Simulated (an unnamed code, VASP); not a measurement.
One calculation of Te, two programs

INCAR

```
ALGO = Fast
EDIFF = 1E-6
EDIFFG = -0.01
ENCUT = 600
GGA = PS
IBRION = 2
ISIF = 3
ISMEAR = -1
LASPH = T
LCHARG = F
LREAL = F
LWAVE = F
NELM = 80
NSW = 60
PREC = Accurate
SIGMA = 0.05
```

Contents of KPOINTS:

```
k-points
0
Gamma
  9 9 9
```

File POSCAR:

```
Te
1.0
    2.3059043427      1.3313144930      1.6909537039
   -2.3059043427      1.3313144930      1.6909537039
    0.0000000000     -2.6626289860      1.6909537039
Te
1
Direct
    0.5000000000      0.5000000000      0.5000000000
```

input.yaml

```yaml
crystal:
  lattice:
    - [2.3059043427, 1.331314493, 1.6909537039]
    - [-2.3059043427, 1.331314493, 1.6909537039]
    - [0.0, -2.662628986, 1.6909537039]
  atoms:
    - { symbol: Te, position: [0.5, 0.5, 0.5] }
hamiltonian:
  xc: pbesol
  pseudopotentials: { kind: paw }
kpoints:
  mp_grid: { grid: [9, 9, 9] }
scf:
  occupations: { method: fermi_dirac, width: 0.05 }
output:
  forces: true
  stress: true
  eigenvalues: true
relax:
  f_tol: 0.01
  max_steps: 40
  cell: { stress_tol: 0.05 }
```

This isn't the form of Te at room conditions, which is trigonal, of chains.

Alike in both runs: task relaxation of cell and atoms; functional PBEsol; k mesh 9 × 9 × 9; occupations fermi-dirac, width 0.05 eV; no spin polarisation.

|  | VASP | unnamed code |
| --- | --- | --- |
| version | VASP 6.6.1 | unnamed code |
| potentials or method | VASP PAW PBE potentials, release 64 (Te) | unnamed-code PAW |
| plane-wave cutoff (eV) | 600 | 420 |
| valence electrons in the cell | 6 | 16 |

|  | VASP | unnamed code | unnamed code less VASP |
| --- | --- | --- | --- |
| gap on the k mesh at the Fermi level, each at its own relaxed structure (eV) | none | none | - |
| relaxed volume (Å³/atom) | 31.32 | 31.29 | -0.024 |
| relaxed cell length with the largest relative difference (Å) | 3.154 | 3.153 | -0.0008 |
| energy change over the relaxation (meV/atom) | -1 | -1 | -0.1 |

A gap of «none» marks a metal or a gap that the smearing closes. The two sets of potentials don't hold the same shells in valence.

Caveats: the PAW data sets were made with another functional, which shifts forces and pressure a little (VASP); the plane-wave basis is chosen anew once the cell has moved, so the energies of steps on either side of that aren't comparable (unnamed code); the PAW data sets come from PBE, with cores solved anew for the run's functional, which leaves a small shift of forces and pressure (unnamed code). Spin-orbit coupling is left out, which matters for the levels of Te.

Cost of the runs:

|  | VASP | unnamed code |
| --- | --- | --- |
| wall time | not given | 9.4 s |
| run on | 1 core | 2 threads |
| processor | AMD EPYC 7R43 (Zen 3) | Arm Neoverse V1 |
| launch command | `mpirun -np 1 vasp_std > vasp.out` | `dft run input.yaml --threads 2 --pin off --max-ram 5632MiB --backend cpu --events-out ev --progress --plain --runs-dir out` |

Each time is that of a single run on a shared host, so it is rough. The unnamed code's time covers its whole relaxation, of 8 steps. The unnamed code was a development build. These times show the scale of the cost.
